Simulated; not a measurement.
# NaRhO2: the cost of one run

Method: DFT, PBE, no spin polarisation, plane waves, PAW.

**1. The cell**

It takes space group R-3m (No. 166, trigonal). Conventional cell: a = 3.124 Å, b = 3.124 Å, c = 15.664 Å, α = 90.00°, β = 90.00°, γ = 120.00°. Around Na (site symmetry -3m) lie 6 O at 2.38 Å. O (site symmetry 3m) has 3 Rh at 2.09 Å and 3 Na at 2.38 Å as nearest neighbours. Around Rh (site symmetry -3m) lie 6 O at 2.09 Å.

Structure file:

```xyz
4
Lattice="3.1242 0.0000 0.0000 -1.5621 2.7057 0.0000 0.0000 -1.8038 5.2212" Properties=species:S:1:pos:R:3 pbc="T T T"
Na    0.0000    0.0000    0.0000
O     0.0000    0.0000    3.6653
O     1.5621    0.9019    1.5559
Rh    1.5621   -0.9019    2.6106
```

It starts from an earlier solution of the starting cell (checkpoint.read).

**2. The relaxation**

input.yaml reads:

```yaml
crystal:
  lattice:
    - [3.12423, 0.0, 0.0]
    - [-1.562115, 2.705665, 0.0]
    - [0.0, -1.803773, 5.221169]
  atoms:
    - { symbol: Na, position: [0.0, 0.0, 0.0] }
    - { symbol: O, position: [0.234, 0.468, 0.702] }
    - { symbol: O, position: [0.766, 0.532, 0.298] }
    - { symbol: Rh, position: [0.5, 0.0, 0.5] }
  symmetry: { tolerance: 0.0003 }
kpoints:
  mp_grid: { grid: [8, 8, 8], shift: [0, 0, 0] }
magnetization:
  spin_polarized: false
scf:
  occupations: { method: fermi_dirac }
  lower_state_search: "off"
hamiltonian:
  pseudopotentials: { kind: paw }
  xc: pbe
basis:
  ecutwfc: 420
  fft_grid_basis: typed
relax:
  max_steps: 80
output:
  forces: true
  stress: true
  eigenvalues: true
  bader: true
  populations: true
  elf: true
  write_potential: true
  volumetric_format: npy
  dos:
    e_range: [-12, 8]
    de: 0.05
    projected: { site_lists: { Na: [Na], O: [O], Rh: [Rh] } }
  write_density: true
checkpoint:
  read: saved_state
```

The run is started by

```
> dft run input.yaml --threads 2 --pin off --max-ram 3584MiB --backend cpu --events-out ev --progress --plain --runs-dir out
```

What time and memory should one allow on 2 threads of Arm Neoverse V2, shared host?

About 20 s, with a peak of 0.37 GiB.
